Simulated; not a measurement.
Least gaps of 7 solids at two levels of theory, each on its r2SCAN cell, computed with an electronic-structure code; one solid is withheld. Hybrids mostly run on coarser meshes. The set is drawn from solids with one anion, without Pb, Bi, Tl or Hg, whose band edges agree at both levels. (Simulation; spin polarisation is off.)

```csv
solid,HSE06 (eV),PBE0 (eV),"edges, HSE06"
Rh2O3 (corundum),2.53,3.31,Γ → F
ScCuO2 (P6_3/mmc),3.67,4.40,H → M
CaTiO3 (Pnma),3.92,4.65,Γ
LuVO4 (I4_1/amd),4.48,5.24,Γ
CaWO4 (I4_1/a),5.71,6.49,Γ
LuAlO3 (Pnma),7.76,8.50,Γ
```

(1) Fit a straight line y = a x + b, with x the HSE06 gap and y the PBE0 gap.

(2) GaBO3 (R-3c) has an HSE06 gap of 6.26 eV. Predict its PBE0 gap.

(3) Is the correction a rigid shift, or does it grow with the gap?

Results:

(1) n = 6, Σx = 28.070, Σy = 32.590, Σx² = 148.128, Σxy = 169.243. Then a = (nΣxy − ΣxΣy)/(nΣx² − (Σx)²) = 0.998 and b = (Σy − aΣx)/n = +0.762 eV. The standard error of a is 0.006, and the residuals are Rh2O3 +0.02, ScCuO2 -0.02, CaTiO3 -0.02, LuVO4 +0.01, CaWO4 +0.03, LuAlO3 -0.01 eV.

(2) 0.998 × 6.26 + (0.762) = 7.01 eV; the run gives 7.01 eV. The miss, 0.00 eV, is within the scatter of the fitted rows (largest residual 0.03 eV).

(3) The slope, 0.998 ± 0.006, can't be told from one, so these rows are served by a rigid shift of +0.75 eV. The row-by-row corrections run from +0.73 to +0.78 eV.

No spin-orbit coupling is included; it can move band edges with weight on the heavy atoms by tenths of an eV.

The meshes of the hybrids are coarse, so their gaps aren't converged to the digits shown.

Time and hardware: 37 timed runs behind this (inputs of 8 to 20 atoms) needed 4.3 s to 3.7 min of wall time each (median 44 s), on 2 to 4 threads of various AMD EPYC and Arm Neoverse processors, plus one NVIDIA H100 GPU for 16 of the runs. The hosts were shared, so the times are rough. The program was a development build.
